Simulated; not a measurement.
**ScAg: a hydrostatic pressure series**

The task here is to estimate one member of a computed series from the others.

Computed with an electronic-structure code (DFT PBE, scalar-relativistic, plane waves, PAW, unless a step's input says otherwise).

1 further run of the same task is left out (set aside as unsound or not needed).

## Starting point

It takes space group Pm-3m (No. 221, cubic). Conventional cell: a = 3.437 Å, b = 3.437 Å, c = 3.437 Å, α = 90.00°, β = 90.00°, γ = 90.00°. Sc (site symmetry m-3m) is surrounded by 8 Ag at 2.98 Å. Ag (site symmetry m-3m) has 8 Sc at 2.98 Å as nearest neighbours.

As a file:

```
Sc Ag
1.0
     3.43706    0.00000    0.00000
     0.00000    3.43706    0.00000
     0.00000    0.00000    3.43706
Sc Ag
1 1
Direct
  0.50000 0.50000 0.50000
  0.00000 0.00000 0.00000
```

This cell was relaxed beforehand with the same method: volume 20.30 Å³/atom, gap on the mesh none (metal).

The first run:

Contents of input.yaml:

```yaml
crystal:
  lattice:
    - [3.4482595613, 0.0, 0.0]
    - [0.0, 3.4482595613, 0.0]
    - [0.0, 0.0, 3.4482595613]
  atoms:
    - { symbol: Sc, position: [0.5, 0.5, 0.5] }
    - { symbol: Ag, position: [0.0, 0.0, 0.0] }
basis:
  ecutwfc: 420
kpoints:
  mp_grid: { grid: [12, 12, 12] }
hamiltonian:
  xc: pbe
scf:
  occupations: { method: gaussian, width: 0.1 }
output:
  forces: true
  stress: true
  eigenvalues: true
relax:
  adjacent_minimum: "off"
  f_tol: 0.008
  max_steps: 50
  cell: { stress_tol: 0.08, p_target: -1.0 }
```

Steps of the session up to this table: Target pressure -1 GPa; Relaxing at 1 GPa; Target pressure 4 GPa; Relaxing at 12 GPa; Relaxing at 25 GPa; Target pressure 50 GPa; Target pressure 90 GPa.

One table of the session follows, with a row left open; its other results are not shown here.

It belongs to the step «Volume, cell and gap against pressure». Lengths are those of the vectors of the cell that was run:

```
P (GPa)  V (Å³/atom)  a (Å)  b (Å)  c (Å)  ΔH (eV/atom)
     -1        20.56  3.452  3.452  3.452        -0.127
      0        20.30  3.437  3.437  3.437         0.000
      1        20.06  3.423  3.423  3.423         0.126
      4        19.42  3.387  3.387  3.387         0.495
     12            ?      ?      ?      ?             ?
     25        16.65  3.217  3.217  3.217         2.840
     50        14.86  3.098  3.098  3.098         5.287
     90        13.17  2.975  2.975  2.975         8.768
```

**Question.** Estimate the row for P (GPa) = 12.

Worked estimate for «V (Å³/atom)». A straight line through the neighbours (4, 19.42) and (25, 16.65) gives 19.42 + (16.65 − 19.42) × (12 − 4) / (25 − 4) = 18.36; a parabola fitted to 4 rows on both sides gives 18.26.

The run gave: V (Å³/atom): 18.12; a (Å): 3.309; b (Å): 3.309; c (Å): 3.309; ΔH (eV/atom): 1.431. In «V (Å³/atom)» the line misses by +0.24 and the parabola by +0.14.

ΔH is E + PV over the energy at zero pressure; a, b and c are the vectors of the computed cell. 

Caveats from the session: Other structures may take over in this range; these runs cannot find them.

Time and hardware: 8 timed runs behind this (inputs of 2 atoms) took 14 to 24 s of wall time each (median 16 s), on one thread of Arm Neoverse V1 (where recorded). Of these: PBE cell relaxation, 18 s. Some hosts were shared with other jobs. The program was a development build.
